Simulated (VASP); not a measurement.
Set up this calculation in VASP 6.6.1, as the native input.

```
Task                   : band structure
Functional             : PBE
Potentials or basis    : VASP PAW PBE potentials, release 64 (Sn_d, S)
Cutoff                 : 520 eV
k mesh                 : 6 × 6 × 4
Occupations            : gaussian, width 0.02 eV
Spin                   : spin-orbit coupling, no magnetisation
Ladder                 : free
Further INCAR settings : ALGO = Normal; EDIFF = 1e-06
```

Crystal: SnS2 (Berndtite-2T).

```
CELL_PARAMETERS angstrom
3.63900 0.00000 0.00000
-1.81950 3.15147 0.00000
0.00000 0.00000 5.86800
ATOMIC_POSITIONS crystal
Sn 0.00000 0.00000 0.00000
S 0.66667 0.33333 0.75000
S 0.33333 0.66667 0.25000
```

These files were run (other wordings do the same):

POSCAR

```
SnS2
1.0
    3.6390000000      0.0000000000      0.0000000000
   -1.8195000000      3.1514664444      0.0000000000
    0.0000000000      0.0000000000      5.8680000000
Sn S
1 2
Direct
    0.0000000000      0.0000000000      0.0000000000
    0.6666666667      0.3333333333      0.7500000000
    0.3333333333      0.6666666667      0.2500000000
```

INCAR.step1

```
ALGO = Normal ; EDIFF = 1E-6
ENCUT = 520 ; GGA = PE
GGA_COMPAT = False ; ISIF = 2
ISMEAR = 0 ; KPAR = 2
LASPH = True ; LCHARG = True
LORBIT = 11 ; LREAL = False
LSORBIT = True ; LWAVE = False
MAGMOM = 0 0 0 0 0 0 0 0 0 ; NELM = 80
PREC = Accurate ; SIGMA = 0.02
```

KPOINTS.step1

```
k-points
0
Gamma
  6 6 4
```

INCAR.step2

```
ALGO = Normal ; EDIFF = 1E-6
ENCUT = 520 ; GGA = PE
GGA_COMPAT = False ; ICHARG = 11
ISIF = 2 ; ISMEAR = 0
KPAR = 2 ; LASPH = True
LCHARG = False ; LORBIT = 11
LREAL = False ; LSORBIT = True
LWAVE = False ; MAGMOM = 0 0 0 0 0 0 0 0 0
NELM = 80 ; PREC = Accurate
SIGMA = 0.05
```

KPOINTS.step2

```
path GMKGALHA,LM,KH
20
line-mode
reciprocal
 0.0000000000  0.0000000000  0.0000000000  G
 0.5000000000  0.0000000000  0.0000000000  M

 0.5000000000  0.0000000000  0.0000000000  M
 0.3333333333  0.3333333333  0.0000000000  K

 0.3333333333  0.3333333333  0.0000000000  K
 0.0000000000  0.0000000000  0.0000000000  G

 0.0000000000  0.0000000000  0.0000000000  G
 0.0000000000  0.0000000000  0.5000000000  A

 0.0000000000  0.0000000000  0.5000000000  A
 0.5000000000  0.0000000000  0.5000000000  L

 0.5000000000  0.0000000000  0.5000000000  L
 0.3333333333  0.3333333333  0.5000000000  H

 0.3333333333  0.3333333333  0.5000000000  H
 0.0000000000  0.0000000000  0.5000000000  A

 0.5000000000  0.0000000000  0.5000000000  L
 0.5000000000  0.0000000000  0.0000000000  M

 0.3333333333  0.3333333333  0.0000000000  K
 0.3333333333  0.3333333333  0.5000000000  H
```

Potentials or basis: VASP PAW PBE potentials, release 64 (Sn_d, S).

Launch:

```sh
$ cat potpaw_PBE.64/Sn_d/POTCAR potpaw_PBE.64/S/POTCAR > POTCAR
$ cp INCAR.step1 INCAR
$ cp KPOINTS.step1 KPOINTS
$ mpirun -np 2 vasp_ncl > vasp.out
$ cp INCAR.step2 INCAR
$ cp KPOINTS.step2 KPOINTS
$ mpirun -np 2 vasp_ncl > vasp.out
```

Wall time 3 min on 2 MPI ranks on AMD EPYC 9R14 (Zen 4), with other jobs on the host, peak memory 0.69 GiB a rank.
